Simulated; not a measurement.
# LuBi (Fm-3m): further runs, part 2 of 2

Earlier steps stand in the parts before.

### Step 5. Relaxation of cell and atoms, PBE+D4

input.yaml reads:

```yaml
crystal:
  lattice:
    - [0.0, 3.1019669897, 3.1019669897]
    - [3.1019669897, 0.0, 3.1019669897]
    - [3.1019669897, 3.1019669897, 0.0]
  atoms:
    - { symbol: Bi, position: [0.0, 0.0, 0.0] }
    - { symbol: Lu, position: [0.5, 0.5, 0.5] }
hamiltonian:
  xc: pbe
  pseudopotentials: { kind: paw }
  dispersion: d4
kpoints:
  mp_grid: { grid: [8, 8, 8] }
scf:
  occupations: { method: fermi_dirac, width: 0.05 }
output:
  forces: true
  stress: true
  eigenvalues: true
  write_density: true
  write_potential: true
  elf: true
  volumetric_format: npy
relax:
  f_tol: 0.01
  max_steps: 40
  cell: { stress_tol: 0.05 }
```

Potentials or basis: built-in PAW.

Launch:

```
> dft run input.yaml --threads 2 --pin off --max-ram 5632MiB --backend cpu --events-out ev --progress --plain --runs-dir out
```

Log:

```text
Warning: RAYON_NUM_THREADS=2 ignored (pool sized by the plan → 2); use --threads N
Engine: dft, aarch64-unknown-linux-gnu
Pseudopotentials: kind: paw
Pseudopotential: Bi, paw, valence charge 15, recommended cutoff 420 eV (normal), Bi.paw
Pseudopotential: Lu, paw, valence charge 25, recommended cutoff 420 eV (normal), Lu.paw
Functional definition: PBE
  parameter kappa = 0.804
  parameter beta = 0.06672455060314922
  exchange = pbe_x(kappa = kappa, mu = beta*pi^2/3)
  correlation = pbe_c(beta = beta)
Crystal: 2 atoms, lattice volume = 59.695 Å³
Basis set: ecut = 420 eV, 1211 PW (Γ), exchange–correlation on 60×60×60 points (8 copies of the dense FFT grid, shifted against one another)
Bands: 24, of which v1, the nominal top of the filled ones, is band 20 counted from 1 (19 counted from 0)
Symmetry: 48 space group operations
Space group: Fm-3m (ITA 225), of the structure as read, at distance tolerance 3.9e-5 Å
k-points: 29 of 512
Non-local potential: Bi, projectors of the file, l = 0: 2, l = 1: 2, l = 2: 2, l = 3: 2
Non-local potential: Lu, projectors of the file, l = 0: 3, l = 1: 2, l = 2: 2, l = 3: 3
PAW form: soft (Blöchl's): semilocal exchange-correlation on the pseudo side does not see the compensation charge
PAW one-centre angular grid: Bi, 590 points (default); XC on 64 Gauss nodes
PAW one-centre angular grid: Lu, 590 points (default); XC on 64 Gauss nodes
Initial density: superposition of atomic densities (neutral atoms: chi_scale 0, normalization atom), corrected by the library's trained network
Initial wavefunctions: pseudopotential atomic-orbital guess
Functional: x = pbe(κ = 0.804, μ = 0.2195149727645171), c = pbe(β = 0.06672455060314922)
SCF iter   1: F=—  HF=-27131.118203 eV  |F-HF|=—  |Δ(HF+E_count)|=         —  Δρ=1.21e-3  dr2=8.63e-4  ethr=1.77e-3  ⟨swp⟩=5.2  Hψ=3321  notcnv=0
preconditioner: auto → none  [insulator: Δε(μ)=0.223 eV  Ē_g=15.731 eV  σ=0.050 eV  W_gap=0.66  n_scr=14 (ndim 8)  ℏωp=29.6 eV  f_vac=0.000  D(μ)=0.44/eV (n_scr^D=0)  ε∞_Penn≈4.5]
SCF iter   2: F=—  HF=-27131.115529 eV  |F-HF|=—  |Δ(HF+E_count)|=   2.67e-3  Δρ=5.33e-4  dr2=1.32e-4  ethr=2.16e-6  ⟨swp⟩=3.2  Hψ=2130  notcnv=0
SCF iter   3: F=—  HF=-27131.115592 eV  |F-HF|=—  |Δ(HF+E_count)|=   6.28e-5  Δρ=3.10e-4  dr2=2.79e-5  ethr=3.29e-7  ⟨swp⟩=2.1  Hψ=1298  notcnv=0
SCF iter   4: F=—  HF=-27131.115616 eV  |F-HF|=—  |Δ(HF+E_count)|=   2.45e-5  Δρ=1.16e-4  dr2=6.38e-6  ethr=6.98e-8  ⟨swp⟩=3.1  Hψ=1587  notcnv=0
SCF iter   5: F=—  HF=-27131.115617 eV  |F-HF|=—  |Δ(HF+E_count)|=   4.21e-7  Δρ=5.27e-5  dr2=1.53e-6  ethr=1.59e-8  ⟨swp⟩=2.2  Hψ=1288  notcnv=0
SCF iter   6: F=—  HF=-27131.115617 eV  |F-HF|=—  |Δ(HF+E_count)|=   4.68e-7  Δρ=1.17e-5  dr2=5.72e-8  ethr=2.50e-10  ⟨swp⟩=12.3  Hψ=7891  notcnv=0
SCF iter   7: F=-27131.115617 eV  HF=-27131.115617 eV  |F-HF|=1.22e-8  |Δ(HF+E_count)|=   6.33e-9  Δρ=1.53e-6  dr2=1.41e-9  ethr=1.43e-10  ⟨swp⟩=11.3  Hψ=6091  notcnv=0
[... 42 lines left out ...]
Free energy (F): -27131.118655 eV
Harris-Foulkes:  -27131.118655 eV  (|F-HF|=7.28e-12)
Internal energy: -27131.114885 eV  (E = F + TS)
E sigma→0 (E₀):  -27131.116770 eV
Entropy (-TS):   -0.003770 eV (-1.885 meV/atom)
Fermi energy:    13.035730 eV
--- Per-component energies (eV) ---
  E_band       = -93.627692
  E_kinetic    = 723.035530
  E_local      = -8542.558807  (includes V_loc(G=0)·N_el)
  E_nonlocal   = 1133.495226
  E_hartree    = 3464.100392
  E_xc         = -369.413773
  E_vxc        = -402.869046  (∫ρ·V_xc dr)
  E_paw        = -18037.766994  (= ΣΔE_a)
  E_vpaw       = 67.069062  (= ΣTr[D̂ρ^β])
  E_aug_tail   = -0.000399  (compensation charges beyond the density's cutoff)
  E_ewald      = -5501.279466
  E_disp       = -0.726592  (pairwise vdW)
  E_smearing   = -0.003770  (= −TS)
  E_closure    = -0.000000  (closes the sum)
  Σ components = -27131.118655   (vs F -27131.118655, Δ=0.00e0)
--- Forces (eV/Å), atoms counted from 1 ---
  atom   1  Bi    -0.00000000     0.00000000     0.00000000
  atom   2  Lu     0.00000000    -0.00000000    -0.00000000
  max |Σ_I F_I| component: 7.42e-29 eV/Å
--- Stress (GPa, compression-positive) ---
       -0.018684      -0.000000      -0.000000
       -0.000000      -0.018684      -0.000000
       -0.000000      -0.000000      -0.018684
  P = ⅓ Tr σ = -0.0187 GPa (-0.187 kbar)
--- Band table (eV; the first three rows and the last of 29) ---
  k-point 0: bands = ["-43.8564", "-14.5206", "-14.5206", "-14.5206", "-9.1560", "-9.1560", "-9.0949", "-9.0949", "-9.0949", "1.2966", "7.3832", "7.3832", "7.3832", "7.3918", "7.4175", "7.4175", "7.4175", "13.9255", "13.9255", "13.9255", "14.1745", "14.1745", "14.1745", "14.9840"]
  k-point 1: bands = ["-43.8563", "-14.5286", "-14.5236", "-14.5236", "-9.1503", "-9.1503", "-9.0936", "-9.0929", "-9.0929", "1.4484", "7.3823", "7.3874", "7.3874", "7.3934", "7.4154", "7.4154", "7.4176", "12.0413", "12.9597", "12.9597", "14.3911", "14.4537", "14.4537", "16.0766"]
  k-point 2: bands = ["-43.8560", "-14.5479", "-14.5310", "-14.5310", "-9.1366", "-9.1366", "-9.0903", "-9.0880", "-9.0880", "1.8588", "7.3826", "7.3975", "7.3983", "7.3983", "7.4107", "7.4107", "7.4179", "10.0991", "11.9913", "11.9913", "14.5155", "14.9181", "14.9181", "17.6941"]
  k-point 28: bands = ["-43.8553", "-14.5505", "-14.5505", "-14.5500", "-9.1547", "-9.1249", "-9.0861", "-9.0861", "-9.0712", "2.6233", "7.3941", "7.4006", "7.4006", "7.4076", "7.4081", "7.4081", "7.4236", "10.2071", "10.2071", "10.2631", "15.2633", "15.3818", "15.3818", "16.6517"]
--- Relaxed structure (3 steps of the walk, 3 accepted, 1 SCFs on fresh bases) ---
  F+E_penalty+E_count = -27131.11865471 eV   max|allowed force component| = 3.865e-29 eV/Å   (the final SCF, on the basis selected at the relaxed cell)
  cell:  # Å, volume = 58.7222 Å³
    - [-1.0827665569903128e-34, 3.0850166762233107, 3.0850166762233107]
    - [3.0850166762233107, -4.0762976263164716e-34, 3.0850166762233107]
    - [3.0850166762233107, 3.0850166762233107, 1.0063359764968789e-33]
  atoms:
    - { symbol: Bi, position: [2.5869740484891103e-34, -1.8626213149131748e-34, -2.483495086549726e-34] }
    - { symbol: Lu, position: [0.5, 0.5, 0.5] }
```

v_z.tsv:

```text
# z_ang	v_es[eV]	v_tot[eV]
# format = dft-planar-average/11
# xc	pbe
# density_cutoff_ev	1680
# datasets	Bi=:simpson_from_first_knot:soft	Lu=:simpson_from_first_knot:soft
# lattice	-0.000000000	3.085016676	3.085016676
# lattice	3.085016676	-0.000000000	3.085016676
# lattice	3.085016676	3.085016676	0.000000000
# sites	2
# site	83	-0.000000000	0.000000000	0.000000000
# site	71	3.085016676	3.085016676	3.085016676
0.000000	2.153990e0	-8.616929e0
0.145429	2.395423e0	-8.332552e0
0.290858	3.116626e0	-7.488671e0
0.436287	4.274931e0	-6.133914e0
0.581716	5.742431e0	-4.417434e0
0.727145	7.276121e0	-2.620743e0
[... 22 lines left out ...]
4.072014	3.116626e0	-7.488671e0
4.217443	2.395423e0	-8.332552e0
```

Run time: 5.6 s. Hardware: 2 threads of Arm Neoverse V2, shared host; peak memory 0.37 GiB.

Results:

* Free energy: -27131.1187 eV
* Relaxed volume: 29.36 Å³/atom
* Relaxed cell: a = 4.363 Å, b = 4.363 Å, c = 4.363 Å, α = 60.00°, β = 60.00°, γ = 60.00°
* Space group after relaxing (to 0.05 Å): Fm-3m (No. 225)
* Energy gained by relaxing: 1.5 meV/atom
* Ionic steps: 4
* Pressure after relaxing: 0.0 GPa
* Band gap on the k mesh: none (metal or under the smearing width)

Step by step:
| step | energy change (eV) | largest force (eV/Å) | volume (Å³) |
| --- | --- | --- | --- |
| 1 | 0.0000 | 0.0000 | 59.70 |
| 2 | -0.0020 | 0.0000 | 58.05 |
| 3 | -0.0033 | 0.0000 | 58.72 |
| 4 | -0.0030 | 0.0000 | 58.72 |

Final structure:
```
CELL_PARAMETERS angstrom
0.00000 3.08502 3.08502
3.08502 0.00000 3.08502
3.08502 3.08502 0.00000
ATOMIC_POSITIONS crystal
Bi 0.00000 0.00000 0.00000
Lu 0.50000 0.50000 0.50000
```

Caveat: the plane-wave basis is chosen anew once the cell has moved, so the energies of steps on either side of that aren't comparable; spin-orbit coupling is left out, which moves the levels of the heavy elements; pairwise dispersion overbinds metals, which lowers pressure and volume.

### Step 6. The runs side by side

| level | gap on the mesh (eV) | pressure (GPa) | relaxed volume (Å³/atom) |
| --- | --- | --- | --- |
| PBE | none | 0.0 | 30.33 |
| PBE+D3(BJ) | none | 0.0 | 29.12 |
| PBE+D3(BJ)-ATM | none | 0.0 | 29.26 |
| PBE+D4 | none | 0.0 | 29.36 |

Alike in all rows: task relaxation of cell and atoms; potentials or basis built-in PAW; no spin polarisation; cell relaxed; k mesh 8 × 8 × 8; cutoff (eV) 420; smearing fermi-dirac 0.05 eV.

Caveats: the plane-wave basis is chosen anew once the cell has moved, so the energies of steps on either side of that aren't comparable; spin-orbit coupling is left out, which moves the levels of the heavy elements; pairwise dispersion overbinds metals, which lowers pressure and volume (some runs).

Total energies depend on the potentials used, so only differences within one code and one set of settings carry meaning.
